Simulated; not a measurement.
Clean, relaxed (100) slab of TiC (Fm-3m (No. 225)), 4 planes, outer planes TiC (top) and TiC (bottom):

```xyz
32
Lattice="6.0686 0.0000 0.0000 0.0000 6.0686 0.0000 0.0000 0.0000 22.4368" Properties=species:S:1:pos:R:3 pbc="T T T"
Ti    1.5172    1.5172    8.0000
Ti    1.5172    4.5515    8.0000
Ti    4.5515    1.5172    8.0000
Ti    4.5515    4.5515    8.0000
C     3.0343    3.0343    8.0000
C     3.0343    0.0000    8.0000
C     0.0000    3.0343    8.0000
C     0.0000    0.0000    8.0000
Ti    3.0343    3.0343   10.1456
Ti    3.0343    0.0000   10.1456
Ti    0.0000    3.0343   10.1456
Ti    0.0000    0.0000   10.1456
C     4.5515    4.5515   10.1456
C     4.5515    1.5172   10.1456
C     1.5172    4.5515   10.1456
C     1.5172    1.5172   10.1456
Ti    4.5515    4.5515   12.2700
Ti    4.5515    1.5172   12.2700
Ti    1.5172    4.5515   12.2700
Ti    1.5172    1.5172   12.2700
C     0.0000    0.0000   12.2869
C     0.0000    3.0343   12.2869
C     3.0343    0.0000   12.2869
C     3.0343    3.0343   12.2869
Ti    0.0000    0.0000   14.3648
Ti    0.0000    3.0343   14.3648
Ti    3.0343    0.0000   14.3648
Ti    3.0343    3.0343   14.3648
C     1.5172    1.5172   14.4907
C     1.5172    4.5515   14.4907
C     4.5515    1.5172   14.4907
C     4.5515    4.5515   14.4907
```

Level of theory: DFT PBE+D3(BJ), scalar-relativistic, plane waves, PAW. Cutoff 420 eV; k points 3×3×1 on the computed 32-atom cell (Γ-centred); Gaussian smearing, width 0.10 eV; no spin polarisation. A dipole correction removes the field between periodic images along c.

Molecules are relaxed on the top face of this slab, one a cell, from one to three starts each, in surface cells of the areas given, and the lowest end is kept. E_ads counts from the clean slab and the free molecule (negative is bound; no zero-point or thermal terms).

| molecule | E_ads (eV) | end | shortest contact (Å) | cell (Å²) |
| --- | --- | --- | --- | --- |
| HCOOH | -0.98 | whole | H–C 1.73 | 37 |
| CH3SiH3 | -0.85 | whole | H–Ti 1.92 | 37 |
| SiCl4 | -0.71 | whole | Cl–Ti 2.87 | 37 |
| CH2O | -0.54 | whole | O–Ti 2.32 | 37 |
| HF | -0.51 | whole | H–C 1.78 | 37 |
| C2F4 | -0.42 | whole | F–Ti 3.19 | 37 |
| CHF3 | -0.30 | whole | H–C 2.71 | 37 |

Task: What do you expect for BCl3, with a cell of 37 Å²?

Result: E_ads = -1.97 eV; it stays whole, with the shortest contact B–C 1.62 Å.

Wall time of the runs, where recorded: PBE+D3(BJ) cell relaxation (2 atoms), 3.3 s; PBE+D3(BJ) single point (24 runs, 2 to 40 atoms), 0.72 to 44 s each; PBE+D3(BJ) relaxation (17 runs, 32 to 40 atoms), 76 s to 36 min each. They ran on 4 threads of various AMD EPYC, Arm Neoverse and Intel Xeon processors. Launch command of the longest: `dft run input.yaml --threads 4 --pin off --max-ram 12288MiB --backend cpu --events-out ev --progress --plain --runs-dir out`. This isn't a like-for-like benchmark. The hosts were shared, and the program was a development build.
